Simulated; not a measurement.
# BaS2: the band gap up the ladder of functionals

The task here is to estimate one member of a computed series from the others.

Program: an electronic-structure code. PAW datasets, plane waves. Computed at 0 K without zero-point motion; spin polarisation is off.

**The system as given**

The cell was relaxed beforehand with r2SCAN.

It is monoclinic, C2/c (No. 15); a = 9.354 Å, b = 4.786 Å, c = 9.071 Å, β = 118.3° in the conventional setting, 29.81 Å³ an atom. Near Ba stand 8 S at 3.17–3.26 Å; near S stand 1 S at 2.11 Å.

As a file:

```cif
data_structure
_symmetry_space_group_name_H-M 'C2/c'
_symmetry_Int_Tables_number 15
_cell_length_a 9.3545
_cell_length_b 4.7862
_cell_length_c 9.0715
_cell_angle_alpha 90.000
_cell_angle_beta 118.281
_cell_angle_gamma 90.000
_cell_volume 357.67
loop_
_atom_site_label
_atom_site_type_symbol
_atom_site_symmetry_multiplicity
_atom_site_Wyckoff_symbol
_atom_site_fract_x
_atom_site_fract_y
_atom_site_fract_z
_atom_site_occupancy
Ba1 Ba 4 e 0.00000 0.14315 0.75000 1
S1 S 8 f 0.66138 0.85311 0.52106 1
```

The first run:

Contents of input.yaml:

```yaml
crystal:
  lattice:
    - [4.6772493071, -2.3930782707, 0.0001754715]
    - [4.6772493071, 2.3930782707, 0.0001754715]
    - [-4.2983707046, 0.0, 7.9884913477]
  atoms:
    - { symbol: Ba, position: [0.8568499072, 0.1431500928, 0.25] }
    - { symbol: Ba, position: [0.1431500928, 0.8568499072, 0.75] }
    - { symbol: S, position: [0.8082721275, 0.5144962393, 0.0210554049] }
    - { symbol: S, position: [0.4855037607, 0.1917278725, 0.4789445951] }
    - { symbol: S, position: [0.1917278725, 0.4855037607, 0.9789445951] }
    - { symbol: S, position: [0.5144962393, 0.8082721275, 0.5210554049] }
kpoints:
  mp_grid: { grid: [6, 6, 4] }
  band_path:
    path:
      - [[0.0, 0.0, 0.0], [-0.3343884950493, 0.3343884950493, -1.644611007563e-19]]
      - [[-0.6656115049507, -0.3343884950493, 1.10980504655e-16], [-0.5, -0.5, 1.10980504655e-16], [0.0, 0.0, 0.0], [-0.5, -0.5, 0.5], [-0.7068421193317, -0.2931578806683, 0.5]]
      - [[-0.2931578806683, 0.2931578806683, 0.5], [-1.856835933967e-21, -1.856835933967e-21, 0.5], [0.0, 0.0, 0.0]]
      - [[-0.5, -7.437130961324e-18, 0.5], [0.0, 0.0, 0.0], [-0.5, 1.055262447898e-17, 5.549025232749e-17]]
    npoints: 10
hamiltonian:
  xc: pbe
scf:
  occupations: { method: fermi_dirac, width: 0.02 }
  n_extra_bands: 5
output:
  forces: true
  stress: true
  eigenvalues: true
```

The run is started by

```console
> dft run input.yaml --threads 1 --pin off --max-ram 29491MiB --backend cpu --events-out ev --progress --plain --runs-dir out
```

Among the steps run: PBE bands along the symmetry lines; r2SCAN at the same geometry; Single point with HSE06; PBE+SOC; PBE0; LDA.

One table of the session follows, with a row left open; its other results are not shown here.

| level | gap (eV) |
| --- | --- |
| PBE | 1.63 |
| r2SCAN | 1.95 |
| HSE06 | ? |
| PBE+SOC | 1.63 |
| PBE0 | 3.46 |
| LDA | 1.50 |

**Question.** Estimate the row for HSE06.

As computed: gap (eV): 2.73. In the column «gap (eV)» it lies between r2SCAN (1.95) and PBE0 (3.46).

Meshes: PBE 6×6×4, r2SCAN 6×6×4, HSE06 4×4×2, PBE+SOC 6×6×4, PBE0 4×4×2, LDA 6×6×4

The gap runs from 1.50 eV (LDA) to 3.46 eV (PBE0). Against HSE06, PBE is short by 1.10 eV, at 60 % of it, and r2SCAN 72 %. PBE0 lies 0.73 eV above HSE06, which differs from it by screening the long-range exchange.

To keep in mind: Warnings in the runs' records: stress exchange threshold loose, stress scf threshold loose.

Cost: 6 timed runs behind this (inputs of 6 atoms) took 14 to 99 s of wall time each (median 50 s), on one thread of AMD EPYC 7R13 (Zen 3), plus one NVIDIA H100 GPU for 3 of the runs. Among them: LDA single point, 14 s on one thread; PBE band structure, 19 s on one thread; r2SCAN single point, 28 s on one thread; PBE0 single point, 96 s on one NVIDIA H100 GPU, with one thread; HSE06 single point, 99 s on one NVIDIA H100 GPU, with one thread. This isn't a like-for-like benchmark. The hosts were shared, and the program was a development build.
